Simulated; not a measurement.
# Relaxing dysprosium (hcp)

The calculation used an electronic-structure code, DFT, r2SCAN, plane waves (500 eV) with PAW, scalar-relativistic. The PAW files were generated under PBE, with cores re-solved for the functional.

k-point mesh 10×10×6, Fermi-Dirac smearing 0.05 eV, starting moments 5.00 ×2 μB. Cell and atoms relax.

Starting structure:

```yaml
crystal:
  lattice:
    - [3.5902995639, 0.0, 0.0]
    - [-1.7951497819, 3.1092906295, 0.0]
    - [0.0, 0.0, 5.6475]
  atoms:
    - { symbol: Dy, position: [0.3333333333, 0.6666666667, 0.25], spin: 5.0 }
    - { symbol: Dy, position: [0.6666666667, 0.3333333333, 0.75], spin: 5.0 }
hamiltonian:
  xc: r2scan
  pseudopotentials:
    kind: paw
    paw:
      Dy: "pseudopotentials/Dy.paw"
basis:
  ecutwfc: 500
  fft_grid_basis: typed
kpoints:
  mp_grid: { grid: [10, 10, 6], shift: [0, 0, 0] }
magnetization:
  spin_polarized: true
scf:
  occupations: { method: fermi_dirac, width: 0.05 }
relax:
  max_steps: 60
  f_tol: 0.01
  cell: {}
```

Problem. What cell does the relaxation end in?

Solution. P6_3/mmc (spin ignored) with a = 3.637 Å, c = 5.880 Å (c/a = 1.617); 33.68 Å³ per atom against 31.52 at the start (6.8 %).

Problem. How much energy does the relaxation gain?

Solution. 17.7 meV per atom.

Problem. Which magnetic state does it end in?

Solution. ferromagnetic, net 5.57 μB per atom; moments 5.27 ×2 μB.

With an open f shell the SCF can settle in more than one state.

The r2SCAN relaxation behind this (2 atoms in its input) took 30 s of wall time on 4 threads of AMD EPYC 9R45 (Zen 5). Launch command: `dft run input.yaml --threads 4 --pin off --max-ram 8192MiB --backend cpu --events-out ev --progress --plain --runs-dir out`. The host was shared with other jobs. The program was a development build.
